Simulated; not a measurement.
**KCl: the effect of functional**

Crystal: KCl.

```
K Cl
1.0
     3.81343    0.00000    0.00000
     0.00000    3.81343    0.00000
     0.00000    0.00000    3.81343
K Cl
1 1
Direct
  0.00000 0.00000 0.00000
  0.50000 0.50000 0.50000
```

Measurements of this composition are mostly on another form, of space group No. 225.

The cell isn't the ideal one: volume scaled by 0.98.

Alike in all runs:

```yaml
Program: an electronic-structure code
Task: single point
Potentials_or_basis: all-electron LAPW, scalar-relativistic
Basis_error_allowed: 0.001 eV/atom
k_mesh: 7 × 7 × 7
Occupations: fermi-dirac, width 0.05 eV
Spin: no spin polarisation
```

```tsv
functional	cutoff	gap on the mesh (eV)	pressure (GPa)
LDA	126 eV (chosen from the basis error)	4.47	-2.9
PBEsol	127 eV (chosen from the basis error)	4.73	-1.1
r2SCAN	127 eV (chosen from the basis error)	?	?
```

What does the run with functional r2SCAN give?

gap on the mesh 5.67 eV; pressure -0.7 GPa.

Caveats: an odd mesh through Γ misses points on the zone boundary, where band edges often lie.

Wall time of the runs with 2 atoms in the input: PBEsol single point, 3.9 s; LDA single point, 4 s; r2SCAN single point, 5.9 s. They ran on one thread of Arm Neoverse V1. This isn't a like-for-like benchmark. The hosts were shared, and the program was a development build.
